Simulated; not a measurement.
Crystal: BeNi.

```
CELL_PARAMETERS angstrom
2.58700 0.00000 0.00000
0.00000 2.58700 0.00000
0.00000 0.00000 2.58700
ATOMIC_POSITIONS crystal
Ni 0.50000 0.50000 0.50000
Be 0.00000 0.00000 0.00000
```

The cell comes from a database or a generator and needn't be the stable form of this composition.

Base run:

- Program: an electronic-structure code
- Functional: PBEsol
- Potentials or basis: built-in PAW
- Cutoff: 420 eV (not typed: the program's choice for these potentials)
- k mesh: 9 × 9 × 9
- Occupations: fermi-dirac, width 0.05 eV
- Spin: collinear spin, ferromagnetic start
- Starting moments: [1.2, 0.0] μB
- Fixed moment: 1.2 μB

Its results: pressure 8.6 GPa; site moments Ni +0.91; Be +0.11 μB.

**Question.** The run is repeated on the same cell with these changes: fixed moment from 1.2 μB to 2 μB; moments at the start from [1.2, 0.0] to [2.0, 0.0]. What comes out?

**Answer.** Pressure 21.8 GPa; site moments Ni +1.37; Be +0.24 μB.

Caveats: the total moment is fixed, so each spin has its own Fermi level; the PAW data sets come from PBE, with cores solved anew for the run's functional, which leaves a small shift of forces and pressure; the thresholds are loose for stress.

Run times: of two timed runs behind this (PBEsol single point; inputs of 2 atoms), the shorter took 0.95 s of wall time and the longer 1.1 s, on 2 threads of Arm Neoverse V2. The hosts were shared, so the times are rough. The program was a development build.
